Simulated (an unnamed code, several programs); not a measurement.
A 4-atom cell of NaCuO₂ (C2/m) from a materials database, relaxed with PBE in the unnamed code (plane waves, PAW): it is monoclinic, C2/m (No. 12); conventional cell a = 6.662 Å, b = 2.771 Å, c = 6.123 Å, β = 120.3°, 12.20 Å³ an atom. Na is surrounded by 6 O at 2.41–2.43 Å; Cu is surrounded by 4 O at 1.85 Å; O is surrounded by 2 Cu at 1.85 Å and 3 Na at 2.41–2.43 Å. The cell was then scaled with its shape and fractional coordinates held, which makes it stiffer than a relaxed compression. No spin polarisation and no zero-point or thermal motion.

```tsv
V (Å³/atom)	E (meV/atom)
11.467	16.43
12.199	0.00
12.565	3.42
12.931	13.01
```

**Question.** Pass a cubic E = c₀ + c₁u + c₂u² + c₃u³, with u = V − 12.290 Å³, through these points.

**Answer.** c₀ = 0.21, c₁ = +4.731, c₂ = 26.367, c₃ = -4.0453 (meV and Å³).

**Question.** Where is the minimum, and what bulk modulus follows?

**Answer.** dE/du = 0 at u = -0.088, so V₀ = 12.20 Å³. B = V₀ d²E/dV² = 12.20 × (2c₂ + 6c₃u) = 12.20 × 54.869 = 670 meV/Å³, and 1 meV/Å³ is 0.16022 GPa: 107 GPa. A third-order Birch-Murnaghan fit to all five points gives 12.20 Å³ and 106 GPa.

**Question.** Predict the energy and the pressure at the withheld volume, 11.833 Å³.

**Answer.** With u = -0.457: E ≈ 3.94 meV and P = −dE/dV ≈ +3.51 GPa. The run gives 3.86 meV and, from its stress, +3.49 GPa.

Timing: 5 of the runs behind this (PBE single point; inputs of 4 atoms) took 3.4 to 4.4 s of wall time each (median 3.8 s), on 2 threads of Arm Neoverse V1. Launch command: `dft run input.yaml --threads 2 --pin off --max-ram 2764MiB --backend cpu --events-out ev --progress --plain --runs-dir out`. The hosts were shared, and the unnamed code was a development build.
